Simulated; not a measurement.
# Pa: the cost of one run

Program: an electronic-structure code. Level of theory: reference: DFT PBE, plane waves, PAW, scalar-relativistic, no spin polarisation. These are calculated values, not measurements.

## 1. Starting point

The structure is tetragonal, space group I4/mmm (No. 139). Conventional cell: a = 3.960 Å, b = 3.960 Å, c = 3.267 Å, α = 90.00°, β = 90.00°, γ = 90.00°. Around Pa (site symmetry 4/mmm) lie 10 Pa at 3.24 to 3.27 Å.

Coordinates:

```
Pa
1.0
    -1.98002    1.98002    1.63346
     1.98002   -1.98002    1.63346
     1.98002    1.98002   -1.63346
Pa
1
Direct
  0.00000 0.00000 0.00000
```

## 2. Reference

File input.yaml:

```yaml
crystal:
  lattice:
    - [-1.980024, 1.980024, 1.633457]
    - [1.980024, -1.980024, 1.633457]
    - [1.980024, 1.980024, -1.633457]
  atoms:
    - { symbol: Pa, position: [0.0, 0.0, 0.0] }
  symmetry: { tolerance: 0.0003 }
kpoints:
  mp_grid: { grid: [7, 7, 7], shift: [0, 0, 0] }
magnetization:
  spin_polarized: false
scf:
  occupations: { method: fermi_dirac }
hamiltonian:
  pseudopotentials: { kind: paw }
  xc: pbe
basis:
  ecutwfc: 420
output:
  forces: true
  stress: true
  eigenvalues: true
  write_density: true
  write_potential: true
  elf: true
  volumetric_format: npy
```

Started as:

```bash
$ dft run input.yaml --threads 1 --pin off --max-ram 2560MiB --backend cpu --events-out ev --progress --plain --runs-dir out
```

What time and memory should one allow on 1 thread of Arm Neoverse V1, shared host?

About 1.5 s, with a peak of 0.28 GiB.
